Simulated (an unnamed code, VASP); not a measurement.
## Two plane-wave programs on Li

```
Li
1.0
    -1.75465    1.75465    1.75465
     1.75465   -1.75465    1.75465
     1.75465    1.75465   -1.75465
Li
1
Direct
  0.00000 0.00000 0.00000
```

Alike in both runs: task relaxation of cell and atoms; functional PBE; dispersion D3(BJ); k mesh 16 × 16 × 16; occupations gaussian, width 0.1 eV; no spin polarisation.

```csv
,VASP,unnamed code
version,VASP 6.6.1,unnamed code
potentials or method,"VASP PAW PBE potentials, release 64 (Li_sv)","scalar-relativistic, plane waves, PAW"
plane-wave cutoff (eV),600,420
valence electrons in the cell,3,3
```

The unnamed code gave:

| Property | Result |
| --- | --- |
| gap on the k mesh at the Fermi level, each at its own relaxed structure (eV) | none |
| relaxed volume (Å³/atom) | 18.39 |
| relaxed cell length with the largest relative difference (Å) | 2.880 |
| energy change over the relaxation (meV/atom) | -22 |

**Question.** Estimate VASP's values.

**Answer.** gap on the k mesh at the Fermi level, each at its own relaxed structure (eV): none; relaxed volume (Å³/atom): 18.09; relaxed cell length with the largest relative difference (Å): 2.864; energy change over the relaxation (meV/atom): -26.

A gap of «none» marks a metal or a gap that the smearing closes.

Caveats: the cutoff is under 1.25 times the usual one of these potentials, so pressure, stress and relaxed cells hold a basis-set (Pulay) error (VASP); the volume moved by over 15 %; the volume moved by -16 % from the deposited cell, more than functionals usually miss; pairwise dispersion overbinds metals, which lowers pressure and volume.

How long it took:

- unnamed code: 5.6 s of wall time on 1 thread of an Intel Xeon Platinum 8488C (Sapphire Rapids), started by `dft run input.yaml --threads 1 --pin off --max-ram 2560MiB --backend cpu --events-out ev --progress --plain --runs-dir out`.

Each run was timed once on a host shared with other jobs, which can slow it. The unnamed code's time covers its whole relaxation, of 5 steps. The unnamed code was a development build. These times show the scale of the cost.
